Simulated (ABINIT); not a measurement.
# Cu (Fm-3m) in ABINIT: a series of runs, part 2 of 3

ABINIT 10.8.3 (patched build).

## (3) Equation of state, OLYP

Input file run.abi:

```
# Datasets: one volume each
ndtset 7
getwfk -1
scalecart1 3*0.9795861087
scalecart2 3*0.9864848297
scalecart3 3*0.9932883884
scalecart4 3*1.0000000000
scalecart5 3*1.0066227096
scalecart6 3*1.0131594038
scalecart7 3*1.0196128224

# Pseudopotentials
pp_dirpath "./"
pseudos "Cu.GGA_PBE-JTH.xml"

# Structure
acell 3*1.0
rprim
     0.0000000000     3.4156799703     3.4156799703
     3.4156799703     0.0000000000     3.4156799703
     3.4156799703     3.4156799703     0.0000000000
ntypat 1
znucl 29
natom 1
typat 1
xred
     0.0000000000     0.0000000000     0.0000000000

# Plane-wave basis
ecut 20.0
pawecutdg 40.0

# k points
kptopt 1
ngkpt 13 13 13
nshiftk 1
shiftk 0.0 0.0 0.0

# Exchange and correlation
ixc -110131

# Bands and occupations
nband 14
occopt 3
tsmear 0.00183747

# SCF cycle
nstep 100
tolvrs 1.0e-9

# Output
iomode 3
prtwf 1
prtden 0
prteig 0
prtebands 0
enunit 1
```

Potentials or basis: JTH PAW PBE v2.0.

Command:

```console
$ abinit run.abi > log 2>&1
```

run.abo:

```text
.Version 10.8.3 of ABINIT
 DATASET    1 : space group Fm -3 m (#225); Bravais cF (face-center cubic)
================================================================================
 Values of the parameters that define the memory need for DATASET  1.
     intxc =       0    ionmov =       0      iscf =      17    lmnmax =      18
     lnmax =       6     mgfft =      20  mpssoang =       3    mqgrid =    3001
     natom =       1  nloc_mem =       2    nspden =       1   nspinor =       1
    nsppol =       1      nsym =      48    n1xccc =       1    ntypat =       1
    occopt =       3   xclevel =       2
       mpw =         328          nfft =        8000          nkpt =          84
 PAW method is used; the additional fine FFT grid is defined by:
   mgfftf=        30    nfftf =     27000
================================================================================
================================================================================
[... 71 lines left out ...]
 DATASET    7 : space group Fm -3 m (#225); Bravais cF (face-center cubic)
================================================================================
 Values of the parameters that define the memory need for DATASET  7.
     intxc =       0    ionmov =       0      iscf =      17    lmnmax =      18
     lnmax =       6     mgfft =      20  mpssoang =       3    mqgrid =    3001
     natom =       1  nloc_mem =       2    nspden =       1   nspinor =       1
    nsppol =       1      nsym =      48    n1xccc =       1    ntypat =       1
    occopt =       3   xclevel =       2
       mpw =         373          nfft =        8000          nkpt =          84
 PAW method is used; the additional fine FFT grid is defined by:
   mgfftf=        30    nfftf =     27000
================================================================================
================================================================================

--------------------------------------------------------------------------------
------------- Echo of variables that govern the present computation ------------
--------------------------------------------------------------------------------
 -outvars: echo values of preprocessed input variables --------
            acell      1.0000000000E+00  1.0000000000E+00  1.0000000000E+00 Bohr
              amu      6.35460000E+01
             ecut      2.00000000E+01 Hartree
           enunit           1
           getwfk          -1
                       outvar_i_n : Printing only first  50 k-points.
              ixc     -110131
           jdtset        1    2    3    4    5    6    7
                       outvar_i_n : Printing only first  50 k-points.
         kptrlatt       13    0    0      0   13    0      0    0   13
          kptrlen1     6.15145910E+01
          kptrlen2     6.19478066E+01
          kptrlen3     6.23750464E+01
          kptrlen4     6.27965122E+01
          kptrlen5     6.32123953E+01
          kptrlen6     6.36228769E+01
          kptrlen7     6.40281290E+01
            natom           1
            nband          14
           ndtset           7
            ngfft          20      20      20
          ngfftdg          30      30      30
             nkpt          84
            nstep         100
             nsym          48
           ntypat           1
                       prtocc : prtvol=0, do not print more k-points.
           occopt           3
        pawecutdg      4.00000000E+01 Hartree
         pawxcdev           0
           prtden           0
        prtebands           0
           prteig           0
            rprim1     0.0000000000E+00  3.3459526507E+00  3.3459526507E+00
                       3.3459526507E+00  0.0000000000E+00  3.3459526507E+00
                       3.3459526507E+00  3.3459526507E+00  0.0000000000E+00
            rprim2     0.0000000000E+00  3.3695164738E+00  3.3695164738E+00
                       3.3695164738E+00  0.0000000000E+00  3.3695164738E+00
                       3.3695164738E+00  3.3695164738E+00  0.0000000000E+00
            rprim3     0.0000000000E+00  3.3927552530E+00  3.3927552530E+00
                       3.3927552530E+00  0.0000000000E+00  3.3927552530E+00
                       3.3927552530E+00  3.3927552530E+00  0.0000000000E+00
            rprim4     0.0000000000E+00  3.4156799703E+00  3.4156799703E+00
                       3.4156799703E+00  0.0000000000E+00  3.4156799703E+00
                       3.4156799703E+00  3.4156799703E+00  0.0000000000E+00
            rprim5     0.0000000000E+00  3.4383010268E+00  3.4383010268E+00
                       3.4383010268E+00  0.0000000000E+00  3.4383010268E+00
                       3.4383010268E+00  3.4383010268E+00  0.0000000000E+00
            rprim6     0.0000000000E+00  3.4606282823E+00  3.4606282823E+00
                       3.4606282823E+00  0.0000000000E+00  3.4606282823E+00
                       3.4606282823E+00  3.4606282823E+00  0.0000000000E+00
            rprim7     0.0000000000E+00  3.4826710949E+00  3.4826710949E+00
                       3.4826710949E+00  0.0000000000E+00  3.4826710949E+00
                       3.4826710949E+00  3.4826710949E+00  0.0000000000E+00
          spgroup         225
           tolvrs      1.00000000E-09
           tsmear      1.83747000E-03 Hartree
            typat      1
           useylm           1
                       outvars : Printing only first  50 k-points.
            znucl       29.00000

================================================================================

 chkinp: Checking input parameters for consistency, jdtset=   1.

 chkinp: Checking input parameters for consistency, jdtset=   2.
[... 36 lines left out ...]
 getcut: wavevector=  0.0000  0.0000  0.0000  ngfft=  30  30  30
         ecut(hartree)=     40.000   => boxcut(ratio)=   2.22932

 getcut : COMMENT -
  Note that boxcut > 2.2 ; recall that boxcut=Gcut(box)/Gcut(sphere) = 2
  is sufficient for exact treatment of convolution.
  Such a large boxcut is a waste : you could raise ecut
  e.g. ecut=   49.698893 Hartrees makes boxcut=2

--- Pseudopotential description ------------------------------------------------
- pspini: atom type   1  psp file is ./Cu.GGA_PBE-JTH.xml
 Pseudopotential format is: paw10
 basis_size (lnmax)=  6 (lmn_size= 18), orbitals=   0   0   1   1   2   2
 Spheres core radius: rc_sph= 2.00090475
 Shapefunction is SIN type: shapef(r)=[sin(pi*r/rshp)/(pi*r/rshp)]**2
 Radius for shape functions =  1.80603571
 Compensation charge density is not taken into account in XC energy/potential

   7.07019918E+02                                ecore*ucvol(ha*bohr**3)
--------------------------------------------------------------------------------

[... 169 lines left out ...]
 getcut: wavevector=  0.0000  0.0000  0.0000  ngfft=  30  30  30
         ecut(hartree)=     40.000   => boxcut(ratio)=   2.21373

 getcut : COMMENT -
  Note that boxcut > 2.2 ; recall that boxcut=Gcut(box)/Gcut(sphere) = 2
  is sufficient for exact treatment of convolution.
  Such a large boxcut is a waste : you could raise ecut
  e.g. ecut=   49.006212 Hartrees makes boxcut=2

--------------------------------------------------------------------------------

-inwffil : will read wavefunctions from disk file runo_DS1_WFK.nc

================================================================================
[... 996 lines left out ...]
-Cartesian components of stress tensor (GPa)         [Pressure= -8.9586E+00 GPa]
- sigma(1 1)=  8.95857148E+00  sigma(3 2)=  0.00000000E+00
- sigma(2 2)=  8.95857148E+00  sigma(3 1)=  0.00000000E+00
- sigma(3 3)=  8.95857148E+00  sigma(2 1)=  0.00000000E+00

== END DATASET(S) ==============================================================
================================================================================

 -outvars: echo values of variables after computation  --------
            acell      1.0000000000E+00  1.0000000000E+00  1.0000000000E+00 Bohr
           etotal1    -1.9818752740E+02
           etotal2    -1.9818809698E+02
           etotal3    -1.9818851008E+02
           etotal4    -1.9818872478E+02
           etotal5    -1.9818879280E+02
           etotal6    -1.9818871457E+02
           etotal7    -1.9818854329E+02
            fcart1    -0.0000000000E+00 -0.0000000000E+00 -0.0000000000E+00
            fcart2    -0.0000000000E+00 -0.0000000000E+00 -0.0000000000E+00
            fcart3    -0.0000000000E+00 -0.0000000000E+00 -0.0000000000E+00
            fcart4    -0.0000000000E+00 -0.0000000000E+00 -0.0000000000E+00
            fcart5    -0.0000000000E+00 -0.0000000000E+00 -0.0000000000E+00
            fcart6    -0.0000000000E+00 -0.0000000000E+00 -0.0000000000E+00
            fcart7    -0.0000000000E+00 -0.0000000000E+00 -0.0000000000E+00
            rprim1     0.0000000000E+00  3.3459526507E+00  3.3459526507E+00
                       3.3459526507E+00  0.0000000000E+00  3.3459526507E+00
                       3.3459526507E+00  3.3459526507E+00  0.0000000000E+00
[... 17 lines left out ...]
                       3.4826710949E+00  3.4826710949E+00  0.0000000000E+00
           strten1    -2.5680351323E-04 -2.5680351323E-04 -2.5680351323E-04
                       0.0000000000E+00  0.0000000000E+00  0.0000000000E+00
           strten2    -1.3377944322E-04 -1.3377944322E-04 -1.3377944322E-04
                       0.0000000000E+00  0.0000000000E+00  0.0000000000E+00
           strten3    -2.5155295387E-05 -2.5155295387E-05 -2.5155295387E-05
                       0.0000000000E+00  0.0000000000E+00  0.0000000000E+00
           strten4     7.2991479691E-05  7.2991479691E-05  7.2991479691E-05
                       0.0000000000E+00  0.0000000000E+00  0.0000000000E+00
           strten5     1.6063280725E-04  1.6063280725E-04  1.6063280725E-04
                       0.0000000000E+00  0.0000000000E+00  0.0000000000E+00
           strten6     2.3759053794E-04  2.3759053794E-04  2.3759053794E-04
                       0.0000000000E+00  0.0000000000E+00  0.0000000000E+00
           strten7     3.0449565568E-04  3.0449565568E-04  3.0449565568E-04
                       0.0000000000E+00  0.0000000000E+00  0.0000000000E+00
 Calculation completed.
```

Results:

- Equilibrium volume: 12.04 Å³/atom
- Bulk modulus: 127 GPa
- Pressure derivative of the bulk modulus: 5.2 (rough: it moves with the points fitted)

Energy against volume, from the lowest point:
| volume (Å³/atom) | energy (meV/atom) |
| --- | --- |
| 11.102 | 34.43 |
| 11.338 | 18.93 |
| 11.574 | 7.69 |
| 11.810 | 1.85 |
| 12.047 | 0.00 |
| 12.283 | 2.13 |
| 12.519 | 6.79 |

Caveat: the cutoff is too short for stress, so the log's stress isn't used; pressures at fixed basis lie under the slope of the energies; the PAW data sets were made with another functional, which shifts forces and pressure a little. Zero-point motion and thermal expansion aren't in these numbers.

## (4) Equation of state, RPBE

Edit run.abi of step 3 so:

```diff
@@ -39,3 +39,3 @@
 # Exchange and correlation
-ixc -110131
+ixc 15
 
@@ -44,3 +44,3 @@
 occopt 3
-tsmear 0.00183747
+tsmear 0.05 eV
 
@@ -56,2 +56 @@
 prtebands 0
-enunit 1
```

Command:

```console
$ abinit run.abi > log 2>&1
```

It converged, with:

- Equilibrium volume: 12.34 Å³/atom
- Bulk modulus: 126 GPa
- Pressure derivative of the bulk modulus: 5.1 (rough: it moves with the points fitted)

Energy against volume, from the lowest point:
```tsv
volume (Å³/atom)	energy (meV/atom)
11.102	59.64
11.338	37.64
11.574	20.45
11.810	9.18
12.047	2.37
12.283	0.00
12.519	0.56
```

Caveat: the cutoff is too short for stress, so the log's stress isn't used; pressures at fixed basis lie under the slope of the energies; the PAW data sets were made with another functional, which shifts forces and pressure a little. Zero-point motion and thermal expansion aren't in these numbers.

## (5) Band structure, rSCAN

Input file run.abi:

```
ndtset 2

pp_dirpath "./"
pseudos "Cu.GGA_PBE-JTH.xml"

acell 3*1.0 Angstrom
rprim
     0.0000000000     1.8075000000     1.8075000000
     1.8075000000     0.0000000000     1.8075000000
     1.8075000000     1.8075000000     0.0000000000
ntypat 1
znucl 29
natom 1
typat 1
xred
     0.0000000000     0.0000000000     0.0000000000

ecut 653.073270 eV
pawecutdg 46.0

ixc -493494
usekden 1
pawxcdev 0

occopt 3
tsmear 0.05 eV

nstep 100

iomode 3
prtwf 0
prteig 0
prtebands 0
enunit 1
prtden1 1
prtkden1 1

kptopt1 1
ngkpt1 13 13 13
nshiftk1 1
shiftk1 0.0 0.0 0.0
nband1 14
tolvrs1 1.0e-7

iscf2 -2
getden2 1
getkden2 1
nband2 18
nbdbuf2 2
tolwfr2 1.0e-12
kptopt2 -9
ndivsm2 5
prteig2 1
kptbounds2
     0.0000000000     0.0000000000     0.0000000000
     0.5000000000     0.0000000000     0.5000000000
     0.5000000000     0.2500000000     0.7500000000
     0.3750000000     0.3750000000     0.7500000000
     0.0000000000     0.0000000000     0.0000000000
     0.5000000000     0.5000000000     0.5000000000
     0.6250000000     0.2500000000     0.6250000000
     0.5000000000     0.2500000000     0.7500000000
     0.5000000000     0.5000000000     0.5000000000
     0.3750000000     0.3750000000     0.7500000000
```

Potentials or basis: JTH PAW PBE v2.0.

Command:

```console
$ abinit run.abi > log 2>&1
```

run.abo:

```text
.Version 10.8.3 of ABINIT
 DATASET    1 : space group Fm -3 m (#225); Bravais cF (face-center cubic)
================================================================================
 Values of the parameters that define the memory need for DATASET  1.
     intxc =       0    ionmov =       0      iscf =      17    lmnmax =      18
     lnmax =       6     mgfft =      24  mpssoang =       3    mqgrid =    3001
     natom =       1  nloc_mem =       2    nspden =       1   nspinor =       1
    nsppol =       1      nsym =      48    n1xccc =       1    ntypat =       1
    occopt =       3   xclevel =       2
       mpw =         458          nfft =       13824          nkpt =          84
 PAW method is used; the additional fine FFT grid is defined by:
   mgfftf=        30    nfftf =     27000
================================================================================
================================================================================

 DATASET    2 : space group Fm -3 m (#225); Bravais cF (face-center cubic)
================================================================================
 Values of the parameters that define the memory need for DATASET  2.
     intxc =       0    ionmov =       0      iscf =      -2    lmnmax =      18
     lnmax =       6     mgfft =      24  mpssoang =       3    mqgrid =    3001
     natom =       1  nloc_mem =       2    nspden =       1   nspinor =       1
    nsppol =       1      nsym =      48    n1xccc =       1    ntypat =       1
    occopt =       3   xclevel =       2
[... 981 lines left out ...]
 kpt#   3, nband= 18, wtk=  1.00000, kpt=  0.0714  0.0000  0.0714 (reduced coord)
-109.52298  -65.32224  -65.31912  -65.31912   -2.53789    3.67486    3.81052    3.81052
   4.50537    4.59968   29.63650   31.15470   31.15470   32.30311   36.97976   37.89483
  37.89483   39.44548
 kpt#   4, nband= 18, wtk=  1.00000, kpt=  0.1071  0.0000  0.1071 (reduced coord)
-109.52187  -65.32871  -65.32156  -65.32156   -2.22173    3.58459    3.88466    3.88466
   4.42710    4.63251   28.91895   29.75246   29.75246   31.38080   37.33912   38.38566
  39.48948   39.48948
 kpt#   5, nband= 18, wtk=  1.00000, kpt=  0.1429  0.0000  0.1429 (reduced coord)
[... 317 lines left out ...]
   5.09289    9.70860   11.54301   18.74497   24.66413   27.61690   40.76460   40.93526
  42.59551   48.74794
 kpt#  85, nband= 18, wtk=  1.00000, kpt=  0.4028  0.4028  0.6944 (reduced coord)
-109.50647  -65.40354  -65.37829  -65.34641    2.57402    2.82534    3.72145    4.47284
   5.08442   10.57078   11.83787   17.06904   23.90556   27.32447   40.05569   42.37601
  43.37163   48.44025
 kpt#  86, nband= 18, wtk=  1.00000, kpt=  0.3889  0.3889  0.7222 (reduced coord)
-109.50596  -65.40120  -65.38295  -65.34874    2.52222    2.72963    3.84926    4.61114
   5.09130   11.34066   12.17398   15.72426   23.26025   27.07948   38.49834   43.83169
  44.82881   48.47499
 kpt#  87, nband= 18, wtk=  1.00000, kpt=  0.3750  0.3750  0.7500 (reduced coord)
-109.50565  -65.40333  -65.38156  -65.35064    2.42115    2.66303    4.00710    4.70848
   5.12229   11.37324   12.84716   15.08627   22.74112   26.88374   36.96512   44.88002
  46.05446   49.09060

== END DATASET(S) ==============================================================
================================================================================

 -outvars: echo values of variables after computation  --------
            acell      1.8897261259E+00  1.8897261259E+00  1.8897261259E+00 Bohr
           etotal1    -1.9488015829E+02
            fcart1    -0.0000000000E+00 -0.0000000000E+00 -0.0000000000E+00
            rprim      0.0000000000E+00  1.8075000000E+00  1.8075000000E+00
                       1.8075000000E+00  0.0000000000E+00  1.8075000000E+00
                       1.8075000000E+00  1.8075000000E+00  0.0000000000E+00
           strten1     1.6008673152E-04  1.6008673152E-04  1.6008673152E-04
                       0.0000000000E+00  0.0000000000E+00  0.0000000000E+00
 Calculation completed.
```

What came out:

```
Free energy                                           : -5302.9593 eV
Band gap on the k mesh                                : none (metal or under the smearing width)
Valence electrons inside the program's atomic spheres : Cu 17.39 (radii [1.0588] Å)
```

Levels at the corners of the path, in eV from the Fermi level:
| point | band 5 | band 6 | band 7 | band 8 | band 9 | band 10 | band 11 | band 12 | band 13 | band 14 |
| --- | --- | --- | --- | --- | --- | --- | --- | --- | --- | --- |
| Γ | -9.86 | -3.31 | -3.31 | -3.31 | -2.49 | -2.49 | 23.44 | 26.26 | 26.26 | 26.26 |
| X | -5.24 | -4.76 | -1.93 | -1.74 | -1.74 | 1.37 | 7.23 | 13.54 | 13.54 | 17.93 |
| W | -4.49 | -3.85 | -3.85 | -2.53 | -1.74 | 6.26 | 6.26 | 8.40 | 9.11 | 29.24 |
| K | -4.64 | -4.40 | -3.06 | -2.36 | -1.94 | 4.31 | 5.78 | 8.02 | 15.68 | 19.82 |
| Γ | -9.86 | -3.31 | -3.31 | -3.31 | -2.49 | -2.49 | 23.44 | 26.26 | 26.26 | 26.26 |
| L | -5.42 | -3.36 | -3.36 | -1.90 | -1.90 | -1.25 | 3.77 | 21.87 | 22.94 | 22.94 |
| U | -4.64 | -4.40 | -3.06 | -2.36 | -1.94 | 4.31 | 5.78 | 8.02 | 15.68 | 19.82 |
| W | -4.49 | -3.85 | -3.85 | -2.53 | -1.74 | 6.26 | 6.26 | 8.40 | 9.11 | 29.24 |
| L | -5.42 | -3.36 | -3.36 | -1.90 | -1.90 | -1.25 | 3.77 | 21.87 | 22.94 | 22.94 |
| K | -4.64 | -4.40 | -3.06 | -2.36 | -1.94 | 4.31 | 5.78 | 8.02 | 15.68 | 19.82 |

Caveat: the cutoff is too short for stress, so the log's stress isn't used; totals of a meta-GGA on PAW files have another zero than those of a GGA; the PAW data sets were made with another functional, which shifts forces and pressure a little.

[end of part 2 of 3]
